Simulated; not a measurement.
**CaO with La replacing Ca — gradients around a point defect**

Defect: La replacing Ca, cell charge +1, 54 atoms; a supercell of CaO (rock salt type, Fm-3m) built from a structure deposited in the COD, with all atoms left at the host's positions.

Space group Fm-3m (No. 225); a = 14.4390 Å.

| site | Wyckoff | site symmetry | x | y | z |
| --- | --- | --- | --- | --- | --- |
| La | 4a | m-3m | 0.0000 | 0.0000 | 0.0000 |
| Ca2 | 48h | m.m2 | 0.1667 | 0.1667 | 0.0000 |
| Ca5 | 32f | .3m | 0.3333 | 0.1667 | 0.1667 |
| Ca15 | 24e | 4m.m | 0.5000 | 0.5000 | 0.3333 |
| O28 | 32f | .3m | 0.1667 | 0.1667 | 0.1667 |
| O30 | 24e | 4m.m | 0.5000 | 0.5000 | 0.1667 |
| O32 | 48i | m.m2 | 0.5000 | 0.3333 | 0.3333 |
| O41 | 4b | m-3m | 0.5000 | 0.5000 | 0.5000 |

One atom of each set is listed; the run and its k-mesh use a cell of 54 atoms with edges of 10.21, 10.21, 10.21 Å.

Method: Kohn–Sham DFT, PBE, plane waves and PAW, scalar-relativistic, 420 eV cutoff, Γ-centred 2×2×2 k-points, Fermi–Dirac smearing 0.01 eV, cell charge +1.

C_Q = eQV_zz/h, which is 24.18 MHz for Q = 1 b and V_zz = 10²¹ V/m²; η = (V_xx − V_yy)/V_zz.

Moments used: Q(139La) = 206.0 mb; Q(17O) = -25.58 mb; Q(43Ca) = -40.80 mb.

(1) What gradients do the nuclei at and around the defect feel?

Results:

(1) The run is not spin-polarised.

```tsv
site	atoms alike	distance (Å)	V_zz (10²¹ V/m²)	η	C_Q (MHz)
La	1	0.00	0.00	–	0
O30	6	2.41	-1.46	0.00	0.902
Ca2	12	3.40	-0.44	0.57	0.434
O28	8	4.17	0.32	0.00	-0.201
Ca15	6	4.81	0.32	0.00	-0.313
O32	12	5.38	0.28	0.28	-0.175
Ca5	8	5.89	0.024	0.00	-0.023
O41	1	7.22	0.00	–	0
```

In the pure host every site is cubic and has no gradient, so all of these come from the defect and its images; values under about 0.05 can also be numerical noise.

The impurity has 6 O at 2.41 Å.

The defect repeats with the cell of 54 atoms, so it feels its images. O32, Ca5 and O41 lie about as near to a second image as to the first, so V_zz and η there (zeros too) aren't those beside a lone defect. A uniform background compensates the cell's charge. Without spin–orbit coupling (the program notes it for La) the gradients can shift by some per cent, and by up to a factor of two, as the program warns. The neighbours have not yet relaxed around the defect (largest force 0.81 eV/Å), and relaxing can change the values around it severalfold.

Hardware: 1 thread of Intel Xeon 6975P-C (Granite Rapids) (x86_64; 32 cores open to the job, memory cap 3.0 GiB, no GPU), a shared host with a load of 0.3 a core. Wall time 35 s, CPU time 35 s, peak memory 1.6 GiB.
